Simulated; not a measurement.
**How BeCo answers to pressure**

```
Be Co
1.0
     2.57175    0.00000    0.00000
     0.00000    2.57175    0.00000
     0.00000    0.00000    2.57175
Be Co
1 1
Direct
  0.00000 0.00000 0.00000
  0.50000 0.50000 0.50000
```

The cell is the one relaxed in the Materials Project (mp-2773), not relaxed further here; entries there can be hypothetical.

The magnetic state is the one reached from the start moments; no search over orders was made, so it needn't be the ground state.

Computed with DFT, LDA, all-electron LAPW, scalar-relativistic.

Sampling and basis: a Γ-centred 13×13×13 k mesh, Fermi–Dirac smearing of 0.03 eV, basis error target 0.5 meV/atom, spin-polarised from start moments Co2 -2 μB.

The cell is scaled evenly with fractional coordinates held.

```
V/V(cell)  P (GPa)  cell moment (μB)
   0.9700    -2.30            -0.363
   1.0000    -8.63            -0.378
   1.0300   -14.01            -0.396
   1.0600   -18.60            -0.411
```

Task: From the rows at 0.9700 and 1.0300, what is the bulk modulus at the cell's volume?

Result: B = −ΔP/Δln V = −[(-14.01) − (-2.30)]/0.06002 = 195.1 GPa. This is the modulus at -8.63 GPa, not at zero pressure.

In a magnetic metal the moment, and with it the modulus, depend on the k mesh by some per cent, and the slopes vary along the table.

Task: How does the moment scale with volume?

Result: dln M/dln V = ln(0.396/0.363)/0.06002 = 1.5: expansion raises it.

Task: Predict the row at V/V(cell) = 0.9405. How far is a linear estimate of P off?

Result: P = 5.01 GPa, moment -0.350 μB. The linear estimate P(cell) − B ln(V/V(cell)) = 3.34 GPa misses by 1.67 GPa, since the modulus grows under compression.

Time and hardware: 5 timed runs behind this (inputs of 2 atoms) took 25 to 32 s of wall time each (median 25 s), on one thread of Arm Neoverse V2. Launch command: `dft run input.yaml --threads 1 --pin off --max-ram 3072MiB --backend cpu --events-out ev --progress --plain --runs-dir out`. The hosts were shared, so the times are rough. The program was a development build.
